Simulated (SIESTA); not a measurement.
## CdO2: equation of state with LDA

CdO2:

```
Cd O
1.0
     3.47623    0.00000    0.00000
    -1.73811    3.01050    0.00000
     0.00000    0.00000    4.14808
Cd O
1 2
Direct
  0.00000 0.00000 0.00000
  0.33333 0.66667 0.24422
  0.66667 0.33333 0.75578
```

The cell comes from a database or a generator and needn't be the stable form of this composition.

- Program: SIESTA 5.4.2
- Task: equation of state
- Functional: LDA
- Potentials or basis: PseudoDojo 0.4 standard (LDA files)
- Basis: DZP (energy shift 0.003 Ry; two zetas on semicore shells)
- Grid cutoff: 800 Ry
- Energy shift: 0.003 Ry
- k mesh: 9 × 9 × 7
- Occupations: fermi-dirac, width 0.05 eV
- Spin: no spin polarisation

- Equilibrium volume: 12.58 Å³/atom (rough: see the caveat)
- Bulk modulus at fixed shape and positions: 135 GPa (rough)

Energy against volume, from the lowest point:
```
volume (Å³/atom)  energy (meV/atom)
          13.602               0.00
          13.891              17.34
          14.181              37.70
          14.470              60.67
          14.760              85.92
          15.049             113.13
          15.338             142.02
```

All runs of the series together: 3.1 min on 1 thread of Arm Neoverse V1, with other jobs on the host.

Caveat: the minimum lies near or beyond the end of the volumes run; the cell was scaled at fixed shape and fractional positions, which overstates the stiffness of a crystal with free parameters, most of all of layers and chains; the basis of atomic orbitals isn't converged, which shifts pressures, moduli and gaps.
